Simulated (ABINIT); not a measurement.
# Mn (P6_3/mmc) in ABINIT: a series of runs

Runs on Mn. Level: PBEsol. Tasks: single point, relaxation of cell and atoms.

All numbers are computed with ABINIT 10.8.3 (patched build); they aren't measurements. Logs are shortened: lines on timing, memory, paths and dates and some standing lists are left out, and cuts for length are marked. The log counts tension as positive stress, the text compression.

## (1) The structure

It takes space group P6_3/mmc (No. 194, hexagonal). Conventional cell: a = 2.484 Å, b = 2.484 Å, c = 4.026 Å, α = 90.00°, β = 90.00°, γ = 120.00°. Mn (site symmetry -6m2) has 12 Mn at 2.47 to 2.48 Å as nearest neighbours.

This isn't the form of Mn at room conditions, which is a 58-atom cubic cell.

## (2) Single point, PBEsol, collinear spin, ferromagnetic start

Input file run.abi:

```
pp_dirpath "./"
pseudos "Mn.GGA_PBE-JTH.xml"

acell 3*1.0
rprim
     4.6934102968     0.0000000000     0.0000000000
    -2.3467051485     4.0646125475     0.0000000000
     0.0000000000     0.0000000000     7.6084058743
ntypat 1
znucl 25
natom 2
typat 1 1
xred
     0.3333333333     0.6666666667     0.2500000000
     0.6666666667     0.3333333333     0.7500000000

ecut 26.0
pawecutdg 48.0
pawxcdev 0

kptopt 1
ngkpt 12 12 7
nshiftk 1
shiftk 0.0 0.0 0.0

ixc -116133

nband 21
occopt 3
tsmear 0.00183747

nsppol 2
spinat
     0.0000000000     0.0000000000     5.0000000000
     0.0000000000     0.0000000000     5.0000000000

nstep 100
tolvrs 1.0e-9

iomode 3
prtwf 0
prteig 0
prtebands 0
enunit 2
prtden 1
prtvha 1
prtvclmb 1
prtpot 1
```

Potentials or basis: JTH PAW PBE v2.0.

On the command line:

```console
$ abinit run.abi > log 2>&1
```

run.abo:

```text
.Version 10.8.3 of ABINIT
 Symmetries : space group P6_3/m m c (#194); Bravais hP (primitive hexag.)
================================================================================
 Values of the parameters that define the memory need of the present run
     intxc =       0    ionmov =       0      iscf =      17    lmnmax =      18
     lnmax =       6     mgfft =      36  mpssoang =       3    mqgrid =    3001
     natom =       2  nloc_mem =       2    nspden =       2   nspinor =       1
    nsppol =       2      nsym =      24    n1xccc =       1    ntypat =       1
    occopt =       3   xclevel =       2
       mpw =         942          nfft =       20736          nkpt =          76
 PAW method is used; the additional fine FFT grid is defined by:
   mgfftf=        48    nfftf =     43200
================================================================================
================================================================================

--------------------------------------------------------------------------------
------------- Echo of variables that govern the present computation ------------
--------------------------------------------------------------------------------
 -outvars: echo values of preprocessed input variables --------
            acell      1.0000000000E+00  1.0000000000E+00  1.0000000000E+00 Bohr
              amu      5.49380500E+01
             ecut      2.60000000E+01 Hartree
           enunit           2
                       outvar_i_n : Printing only first  50 k-points.
              ixc     -116133
                       outvar_i_n : Printing only first  50 k-points.
         kptrlatt       12    0    0      0   12    0      0    0    7
          kptrlen      5.32588411E+01
            natom           2
            nband          21
            ngfft          24      24      36
          ngfftdg          30      30      48
             nkpt          76
           nspden           2
           nsppol           2
            nstep         100
             nsym          24
           ntypat           1
                       prtocc : prtvol=0, do not print more k-points.
                       1.000000  1.000000  1.000000  1.000000  1.000000  1.000000
                       1.000000  1.000000  1.000000  1.000000  1.000000  1.000000
                       1.000000  1.000000  1.000000  0.000000  0.000000  0.000000
                       0.000000  0.000000  0.000000
                       1.000000  1.000000  1.000000  1.000000  1.000000  1.000000
                       1.000000  1.000000  1.000000  1.000000  1.000000  1.000000
                       1.000000  1.000000  1.000000  0.000000  0.000000  0.000000
                       0.000000  0.000000  0.000000
                       1.000000  1.000000  1.000000  1.000000  1.000000  1.000000
                       1.000000  1.000000  1.000000  1.000000  1.000000  1.000000
                       1.000000  1.000000  1.000000  0.000000  0.000000  0.000000
                       0.000000  0.000000  0.000000
                       1.000000  1.000000  1.000000  1.000000  1.000000  1.000000
                       1.000000  1.000000  1.000000  1.000000  1.000000  1.000000
                       1.000000  1.000000  1.000000  0.000000  0.000000  0.000000
                       0.000000  0.000000  0.000000
                       1.000000  1.000000  1.000000  1.000000  1.000000  1.000000
[... 168 lines left out ...]
                       1.000000  1.000000  1.000000  1.000000  1.000000  1.000000
                       1.000000  1.000000  1.000000  0.000000  0.000000  0.000000
                       0.000000  0.000000  0.000000
                       1.000000  1.000000  1.000000  1.000000  1.000000  1.000000
                       1.000000  1.000000  1.000000  1.000000  1.000000  1.000000
                       1.000000  1.000000  1.000000  0.000000  0.000000  0.000000
                       0.000000  0.000000  0.000000
                       1.000000  1.000000  1.000000  1.000000  1.000000  1.000000
                       1.000000  1.000000  1.000000  1.000000  1.000000  1.000000
                       1.000000  1.000000  1.000000  0.000000  0.000000  0.000000
                       0.000000  0.000000  0.000000
                       1.000000  1.000000  1.000000  1.000000  1.000000  1.000000
                       1.000000  1.000000  1.000000  1.000000  1.000000  1.000000
                       1.000000  1.000000  1.000000  0.000000  0.000000  0.000000
                       0.000000  0.000000  0.000000
                       prtocc : prtvol=0, do not print more k-points.
           occopt           3
        pawecutdg      4.80000000E+01 Hartree
         pawxcdev           0
        prtebands           0
           prteig           0
           prtpot           1
         prtvclmb           1
           prtvha           1
            prtwf           0
            rprim      4.6934102968E+00  0.0000000000E+00  0.0000000000E+00
                      -2.3467051485E+00  4.0646125475E+00  0.0000000000E+00
                       0.0000000000E+00  0.0000000000E+00  7.6084058743E+00
          spgroup         194
           spinat      0.0000000000E+00  0.0000000000E+00  5.0000000000E+00
                       0.0000000000E+00  0.0000000000E+00  5.0000000000E+00
           tolvrs      1.00000000E-09
           tsmear      1.83747000E-03 Hartree
            typat      1  1
           useylm           1
                       outvars : Printing only first  50 k-points.
           xangst     -3.5278374482E-11  1.4339335532E+00  1.0065487493E+00
                       1.2418228844E+00  7.1696677661E-01  3.0196462479E+00
            xcart     -6.6666465938E-11  2.7097416983E+00  1.9021014686E+00
                       2.3467051484E+00  1.3548708492E+00  5.7063044057E+00
             xred      3.3333333333E-01  6.6666666667E-01  2.5000000000E-01
                       6.6666666667E-01  3.3333333333E-01  7.5000000000E-01
            znucl       25.00000

[... 108 lines left out ...]
- [  3.3333E-01,   6.6667E-01,   2.5000E-01, Mn]
- [  6.6667E-01,   3.3333E-01,   7.5000E-01, Mn]
cartesian_forces: # hartree/bohr
- [  1.29084213E-28,   3.06387977E-28,   1.72804684E-31, ]
- [ -1.29084213E-28,  -3.06387977E-28,  -1.72804684E-31, ]
force_length_stats: {min:   3.32470083E-28, max:   3.32470083E-28, mean:   3.32470083E-28, }
...

 Integrated electronic and magnetization densities in atomic spheres:
 ------------------------------------------------------------------------------------------------------------
 Radius=ratsph(iatom), smearing ratsm=  0.0000. Diff(up-dn)=approximate z local magnetic moment.
    Atom    Radius    up_density   dn_density  Total(up+dn)  Diff(up-dn)
    1 Mn   2.11192     6.698405     6.698405     13.396810     0.000000
    2 Mn   2.11192     6.698405     6.698405     13.396810     0.000000
 ------------------------------------------------------------------------------------------------------------
  Sum:                13.396811    13.396810     26.793621     0.000000
 Total magnetization (from the atomic spheres):                0.000000
 Total magnetization (exact up - dn):                          0.000000

================================================================================

 ----iterations are completed or convergence reached----

 Mean square residual over all n,k,spin=   65.928E-10; max=  73.007E-07
 reduced coordinates (array xred) for    2 atoms
       0.333333333333      0.666666666667      0.250000000000
       0.666666666667      0.333333333333      0.750000000000
 rms dE/dt=  8.7770E-28; max dE/dt=  4.0390E-28; dE/dt below (all hartree)
    1      -0.000000000000     -0.000000000000     -0.000000000000
    2      -0.000000000000      0.000000000000      0.000000000000

 cartesian coordinates (angstrom) at end:
    1     -0.00000000003528     1.43393355321879     1.00654874931216
    2      1.24182288438192     0.71696677660940     3.01964624793649

 cartesian forces (hartree/bohr) at end:
    1      0.00000000000000     0.00000000000000     0.00000000000000
    2     -0.00000000000000    -0.00000000000000    -0.00000000000000
 frms,max,avg= 1.9195169E-28 3.0638798E-28   0.000E+00  0.000E+00  0.000E+00 h/b

 cartesian forces (eV/Angstrom) at end:
    1      0.00000000000000     0.00000000000000     0.00000000000000
    2     -0.00000000000000    -0.00000000000000    -0.00000000000000
 frms,max,avg= 9.8705529E-27 1.5755103E-26   0.000E+00  0.000E+00  0.000E+00 e/A
 length scales=  1.000000000000  1.000000000000  1.000000000000 bohr
              =  0.529177210544  0.529177210544  0.529177210544 angstroms
 Fermi (or HOMO) energy (hartree) =   0.37424   Average Vxc (hartree)=  -0.49379
 Magnetization (Bohr magneton)=  3.93832595E-07
 Total spin up =  1.50000002E+01   Total spin down =  1.49999998E+01
 Eigenvalues (hartree) for nkpt=  76  k points, SPIN UP:
 kpt#   1, nband= 21, wtk=  0.00099, kpt=  0.0000  0.0000  0.0000 (reduced coord)
  -2.52554   -2.51954   -1.39292   -1.36824   -1.36824   -1.36438   -1.36438   -1.36407
   0.07136    0.21107    0.33859    0.33972    0.33972    0.35703    0.35703    0.37665
   0.37665    0.39883    0.43413    0.43413    0.71313
      occupation numbers for kpt#   1
   1.00000    1.00000    1.00000    1.00000    1.00000    1.00000    1.00000    1.00000
   1.00000    1.00000    1.00000    1.00000    1.00000    0.99991    0.99991    0.21293
   0.21293    0.00000    0.00000    0.00000    0.00000
 prteigrs : prtvol=0 or 1, do not print more k-points.

 Eigenvalues (hartree) for nkpt=  76  k points, SPIN DOWN:
 kpt#   1, nband= 21, wtk=  0.00099, kpt=  0.0000  0.0000  0.0000 (reduced coord)
  -2.52554   -2.51954   -1.39292   -1.36824   -1.36824   -1.36438   -1.36438   -1.36407
   0.07136    0.21107    0.33859    0.33972    0.33972    0.35703    0.35703    0.37665
   0.37665    0.39883    0.43413    0.43413    0.71313
      occupation numbers for kpt#   1
   1.00000    1.00000    1.00000    1.00000    1.00000    1.00000    1.00000    1.00000
   1.00000    1.00000    1.00000    1.00000    1.00000    0.99991    0.99991    0.21293
   0.21293    0.00000    0.00000    0.00000    0.00000
 prteigrs : prtvol=0 or 1, do not print more k-points.

 Fermi (or HOMO) energy (eV) =  10.18371   Average Vxc (eV)= -13.43665
 Eigenvalues (   eV  ) for nkpt=  76  k points, SPIN UP:
 kpt#   1, nband= 21, wtk=  0.00099, kpt=  0.0000  0.0000  0.0000 (reduced coord)
 -68.72333  -68.56023  -37.90324  -37.23177  -37.23177  -37.12663  -37.12663  -37.11828
   1.94177    5.74340    9.21351    9.24430    9.24430    9.71528    9.71528   10.24907
  10.24907   10.85285   11.81319   11.81319   19.40539
 prteigrs : prtvol=0 or 1, do not print more k-points.

 Eigenvalues (   eV  ) for nkpt=  76  k points, SPIN DOWN:
 kpt#   1, nband= 21, wtk=  0.00099, kpt=  0.0000  0.0000  0.0000 (reduced coord)
 -68.72333  -68.56023  -37.90324  -37.23177  -37.23177  -37.12663  -37.12663  -37.11829
   1.94177    5.74340    9.21351    9.24430    9.24430    9.71528    9.71528   10.24907
  10.24907   10.85285   11.81319   11.81319   19.40539
 prteigrs : prtvol=0 or 1, do not print more k-points.

--- !EnergyTerms
iteration_state     : {dtset: 1, }
comment             : Components of total free energy in Hartree
kinetic             :  2.57204293429701E+01
hartree             :  3.64874476105518E+01
xc                  : -7.58432501041656E+00
Ewald energy        : -1.55791270992078E+02
psp_core            :  1.23357529353784E+01
local_psp           : -1.03904783005356E+02
PAW spherical_terms : -1.67555943326901E+01
internal            : -2.09492343451640E+02
'-kT*entropy'       : -8.03908760507147E-04
total_energy        : -2.09493147360401E+02
total_energy_eV     : -5.70059894871009E+03
...

--- !EnergyTermsDC
iteration_state     : {dtset: 1, }
comment             : '"Double-counting" decomposition of free energy'
band_energy         : -2.24937587511368E+01
Ewald energy        : -1.55791270992078E+02
psp_core            :  1.23357529353784E+01
xc_dc               : -3.41510895589822E+01
PAW spherical_terms : -9.39197383225527E+00
internal            : -2.09492340199074E+02
'-kT*entropy'       : -8.03908760507147E-04
total_energy_dc     : -2.09493144107834E+02
total_energy_dc_eV  : -5.70059886020324E+03
...

--- !EnergyTermsWithPAWCore
iteration_state     : {dtset: 1, }
comment             : 'Components of total free energy, including PAW core contributions'
Total energy        : -2.31506890992191E+03
Total energy DC     : -2.31506890666934E+03
Total energy (eV)   : -6.29962342939472E+04
Total energy DC (eV): -6.29962342054403E+04
...

 Cartesian components of stress tensor (hartree/bohr^3)
  sigma(1 1)=  3.37210297E-04  sigma(3 2)=  0.00000000E+00
  sigma(2 2)=  3.37210293E-04  sigma(3 1)=  0.00000000E+00
  sigma(3 3)=  3.50393405E-04  sigma(2 1)=  2.09926541E-12

-Cartesian components of stress tensor (GPa)         [Pressure= -1.0050E+01 GPa]
- sigma(1 1)=  9.92106945E+00  sigma(3 2)=  0.00000000E+00
- sigma(2 2)=  9.92106934E+00  sigma(3 1)=  0.00000000E+00
- sigma(3 3)=  1.03089299E+01  sigma(2 1)=  6.17625208E-08

== END DATASET(S) ==============================================================
================================================================================

 -outvars: echo values of variables after computation  --------
            acell      1.0000000000E+00  1.0000000000E+00  1.0000000000E+00 Bohr
           etotal     -2.0949314411E+02
            fcart      1.2908421316E-28  3.0638797700E-28  1.7280468433E-31
                      -1.2908421316E-28 -3.0638797700E-28 -1.7280468433E-31
            rprim      4.6934102968E+00  0.0000000000E+00  0.0000000000E+00
                      -2.3467051485E+00  4.0646125475E+00  0.0000000000E+00
                       0.0000000000E+00  0.0000000000E+00  7.6084058743E+00
           strten      3.3721029666E-04  3.3721029298E-04  3.5039340458E-04
                       0.0000000000E+00  0.0000000000E+00  2.0992654134E-12
           xangst     -3.5278374482E-11  1.4339335532E+00  1.0065487493E+00
                       1.2418228844E+00  7.1696677661E-01  3.0196462479E+00
             xred      3.3333333333E-01  6.6666666667E-01  2.5000000000E-01
                       6.6666666667E-01  3.3333333333E-01  7.5000000000E-01
 Calculation completed.
```

It took 3.7 min on 1 thread of Arm Neoverse V1, shared host; peak memory 0.2 GiB.

What came out:

* Free energy: -5700.5989 eV
* Pressure: -10.1 GPa
* Band gap on the k mesh: none (metal or under the smearing width)
* Net moment: 0.00 μB per cell
* Valence electrons inside the program's atomic spheres: Mn 13.40 (radii [1.1176] Å)

Caveat: the starting moments collapsed, and a magnetic state may lie lower; the PAW data sets were made with another functional, which shifts forces and pressure a little.

## (3) Relaxation of cell and atoms, PBEsol, collinear spin, ferromagnetic start

Input file run.abi:

```
pp_dirpath "./"
pseudos "Mn.GGA_PBE-JTH.xml"

acell 4.6934102968 4.693410297 7.6084058743
rprim
     1.0000000000     0.0000000000     0.0000000000
    -0.5000000000     0.8660254038     0.0000000000
     0.0000000000     0.0000000000     1.0000000000
ntypat 1
znucl 25
natom 2
typat 1 1
xred
     0.3333333333     0.6666666667     0.2500000000
     0.6666666667     0.3333333333     0.7500000000
chkprim 0
chksymtnons 0
tolsym 1.0e-6

ecut 26.0
pawecutdg 48.0
pawxcdev 0

kptopt 1
ngkpt 10 10 6
nshiftk 1
shiftk 0.0 0.0 0.0

ixc -116133

nband 21
occopt 3
tsmear 0.05 eV

nsppol 2
spinat
     0.0000000000     0.0000000000     4.0000000000
     0.0000000000     0.0000000000     4.0000000000

nstep 100
tolvrs 1.0e-9

iomode 3
prtwf 0
prtden 0
prteig 0
prtebands 0
enunit 1

ionmov 2
ntime 60
tolmxf 5.0e-5
optcell 2
dilatmx 1.08
ecutsm 0.5
```

Potentials or basis: JTH PAW PBE v2.0.

On the command line:

```console
$ mpirun --bind-to none -np 4 abinit run.abi > log 2>&1
```

Wall time 1.7 min (4 MPI ranks of Arm Neoverse V2, shared host); peak memory 0.56 GiB.

The run converged. Its results:

| Quantity | Value |
| --- | --- |
| Free energy | -5700.6227 eV |
| Relaxed volume | 10.38 Å³/atom |
| Relaxed cell | a = 2.456 Å, b = 2.456 Å, c = 3.976 Å, α = 90.00°, β = 90.00°, γ = 120.00° |
| Space group after relaxing (to 0.05 Å) | P6_3/mmc (No. 194) |
| Energy gained by relaxing | 12.0 meV/atom |
| Ionic steps | 6 |
| Pressure after relaxing | 0.0 GPa |
| Band gap on the k mesh | none (metal or under the smearing width) |
| Net moment | 0.00 μB per cell |
| Valence electrons inside the program's atomic spheres | Mn 13.44 (radii [1.1176] Å) |

The path:
```tsv
step	energy change (eV)	largest force (eV/Å)	pressure (GPa)	volume (Å³)
1	0.0000	0.0000	-10.02	21.51
2	-0.0236	0.0000	-1.30	20.86
3	-0.0240	0.0000	0.07	20.76
4	-0.0240	0.0000	0.01	20.77
5	-0.0240	0.0000	-0.02	20.77
6	-0.0240	0.0000	0.00	20.77
```

Final structure:
```xyz
2
Lattice="2.4559 0.0000 0.0000 -1.2280 2.1269 0.0000 0.0000 0.0000 3.9758" Properties=species:S:1:pos:R:3 pbc="T T T"
Mn    0.0000    1.4179    0.9940
Mn    1.2280    0.7090    2.9819
```

Levels at points of the mesh, in eV from the Fermi level:
Spin up:
```csv
k point,band 13,band 14,band 15,band 16,band 17,band 18
"(0.00, 0.00, 0.00)",-1.00,-0.50,-0.50,0.05,0.05,0.73
"(0.50, 0.00, 0.00)",-1.22,-0.98,-0.44,1.93,2.08,2.16
"(0.00, 0.00, 0.50)",-1.08,-1.08,-1.08,-1.08,1.26,1.26
"(0.50, 0.00, 0.50)",0.20,0.20,0.89,0.89,2.07,2.07
```
Spin down:
```tsv
k point	band 12	band 13	band 14	band 15	band 16	band 17	band 18	band 19
(0.00, 0.00, 0.00)	-1.00	-1.00	-0.50	-0.50	0.05	0.05	0.73	1.70
(0.50, 0.00, 0.00)	-1.40	-1.22	-0.98	-0.44	1.93	2.08	2.16	3.76
(0.00, 0.00, 0.50)	-1.61	-1.08	-1.08	-1.08	-1.08	1.26	1.26	1.26
(0.50, 0.00, 0.50)	-2.78	0.20	0.20	0.89	0.89	2.07	2.07	3.30
```

Caveat: the starting moments collapsed, and a magnetic state may lie lower; the PAW data sets were made with another functional, which shifts forces and pressure a little.

## (4) For comparison

An earlier run on the cell as given: functional PBEsol; potentials or basis JTH PAW PBE v2.0; cutoff 707 eV; k mesh 12 × 12 × 7; occupations fermi-dirac, width 0.05 eV; collinear spin, ferromagnetic start; starting moments [4.0, 4.0] μB.

* Pressure: -10.0 GPa
* Band gap on the k mesh: none (metal or under the smearing width)
* Net moment: 0.00 μB per cell
* Valence electrons inside the program's atomic spheres: Mn 13.40 (radii [1.1176] Å)
